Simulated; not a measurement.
Input of a run:

input.yaml

```yaml
crystal:
  lattice:
    - [5.1487, 0.0, 0.0]
    - [0.0, 5.2023, 0.0]
    - [-0.8477618041, 0.0, 5.2551587544]
  atoms:
    - { symbol: Zr, position: [0.2762, 0.4603, 0.709] }
    - { symbol: Zr, position: [0.7238, 0.9603, 0.791] }
    - { symbol: Zr, position: [0.7238, 0.5397, 0.291] }
    - { symbol: Zr, position: [0.2762, 0.0397, 0.209] }
    - { symbol: O, position: [0.0694, 0.1685, 0.8463] }
    - { symbol: O, position: [0.9306, 0.6685, 0.6537] }
    - { symbol: O, position: [0.9306, 0.8315, 0.1537] }
    - { symbol: O, position: [0.0694, 0.3315, 0.3463] }
    - { symbol: O, position: [0.449, 0.7441, 0.9792] }
    - { symbol: O, position: [0.551, 0.2441, 0.5208] }
    - { symbol: O, position: [0.551, 0.2559, 0.0208] }
    - { symbol: O, position: [0.449, 0.7559, 0.4792] }
hamiltonian:
  xc: pbe
  pseudopotentials: { kind: nc, accuracy: standard }
kpoints:
  mp_grid: { grid: [5, 5, 5] }
  band_path:
    path:
      - [[0.0, 0.0, 0.0], [0.0, 0.0, 0.5], [-0.433986103, 0.0, 0.5714582014], [-0.5, 0.0, 0.5], [-0.5, 0.5, 0.5], [-0.566013897, 0.5, 0.4285417986], [-0.5, 0.5, 0.0], [-0.5, 0.0, 0.0], [-0.566013897, 0.0, 0.4285417986]]
      - [[-0.433986103, 0.5, 0.5714582014], [0.0, 0.5, 0.5], [0.0, 0.5, 0.0]]
      - [[0.0, 0.0, 0.5], [0.0, 0.5, 0.5]]
    npoints: 10
scf:
  occupations: { method: fermi_dirac, width: 0.05 }
  n_extra_bands: 30
output:
  forces: true
  stress: true
  eigenvalues: true
  fatbands: false
  write_density: true
  write_potential: true
  elf: true
  volumetric_format: npy
```

Potentials or basis: PseudoDojo standard (PBE files).

Run with:

```sh
$ dft run input.yaml --threads 4 --pin off --max-ram 11264MiB --backend cpu --events-out ev --progress --plain --runs-dir out
```

What does it give for the band gap along the path?

3.67 eV, indirect (least direct gap 3.72 eV).

What does it give for the pressure?

4.5 GPa.

What does it give for the band gap on the k mesh?

3.69 eV, indirect (least direct gap 3.75 eV).

Stress tensor (GPa, compression positive):
```
 4.41  0.00 -0.35
 0.00  4.89  0.00
-0.35  0.00  4.34
```

**The experiment to reproduce.**

From “The Role of Oxygen Vacancies in Phase Transition and the Optical Absorption Properties within Nanocrystalline ZrO2”, 2024, pmc:11173411, for a bulk crystal of ZrO2: band gap 5.83 eV (direct).

Against the measured gap of ZrO2, 5.83 eV (direct; quoted in “The Role of Oxygen Vacancies in Phase Transition and the Optical Absorption Properties within Nanocrystalline ZrO2”, 2024, pmc:11173411), the calculated 3.67 eV is off by -2.16 eV. Spin-orbit coupling on Zr is left out. The value is that of PBE, without temperature or zero-point motion. Semilocal functionals fall short of measured gaps as a rule.

Timing: the PBE band structure behind this (12 atoms in its input) took 53 s of wall time on 4 threads of Arm Neoverse V2, with a peak memory of 3.3 GiB. The host was shared, so the time is rough. The program was a development build.
